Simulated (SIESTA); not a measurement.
Runs of SIESTA 5.4.2 on Cu2Se (Berzelianite). Symmetry: F-43m, No. 216, cubic system. Conventional cell: a = 5.840 Å, b = 5.840 Å, c = 5.840 Å, α = 90.00°, β = 90.00°, γ = 90.00°. Se (site symmetry -43m) has 4 Cu at 2.53 Å as nearest neighbours. Cu (site symmetry -43m) has 4 Cu at 2.53 Å as nearest neighbours. Cu (site symmetry -43m) is surrounded by 4 Se at 2.53 Å and 4 Cu at 2.53 Å. 

```csv
task,level,potentials or basis,spin,cell,k mesh,force tolerance,stress tolerance (GPa),broadening (eV),window from (eV),window to (eV),grid cutoff,energy shift,other keys,gap on the mesh (eV),pressure (GPa),moment (μB)
relaxation of cell and atoms,PBE,"PseudoDojo 0.4 standard (PBE files, fully relativistic), DZDP (energy shift 0.002 Ry)","non-collinear, ferromagnetic start, SOC",relaxed,6 × 6 × 6,0.01 eV/Å,0.05,-,-,-,1200 Ry,0.002 Ry,-,none,0.0,0.00
density of states,SVWN5,"PseudoDojo 0.4 standard (PBE files, fully relativistic), DZP (energy shift 0.002 Ry)","non-collinear, antiferromagnetic start, SOC",as given,6 × 6 × 6,-,-,0.1 eV,-25 eV,10 eV,800 Ry,0.002 Ry,-,none,(a),0.00
single point,PBE,"PseudoDojo 0.5 stringent (PBE files), DZP (energy shift 0.002 Ry)",off,volume scaled by 1.15,8 × 8 × 8,-,-,-,-,-,800 Ry,0.002 Ry,-,none,-10.7,-
band structure,PBE,"PseudoDojo 0.4 standard (PBE files), DZP (energy shift 0.01 Ry)",off,"atoms moved at random, drawn with an rms of 0.02 Å",6 × 6 × 6,-,-,-,-,-,800 Ry,0.01 Ry,k = 6 × 6 × 6; mix = density,none,-0.6,-
```

Alike in all rows: smearing fermi-dirac 0.05 eV.

Fill in the values left out.

(a) -9.5.

Caveats: semicore shells carry a single zeta, which can move pressures by several GPa and volumes by a few percent; the basis of atomic orbitals isn't converged, which shifts pressures, moduli and gaps; the potentials were made for another functional, which shifts forces and pressure (some runs); the valence orbitals were made in a potential fitted to the semicore shell under them, which widens gaps by tenths of an eV or more (some runs).

A k mesh can miss the band edges, and rows without SOC leave out spin-orbit coupling on Se.

A gap of «none» marks a metal or a gap under the smearing width.

The runs don't all hold the same shells in valence.

Run times: 4 timed runs behind this (inputs of 3 atoms) took 29 s to 14 min of wall time each, on one thread of AMD EPYC 7R13 (Zen 3) or Arm Neoverse V2. Among them: PBE band structure, 29 s; PBE single point, 95 s; PBE cell relaxation with spin-orbit coupling, 14 min. Each time covers all that its run computed. The hosts were shared with other jobs.
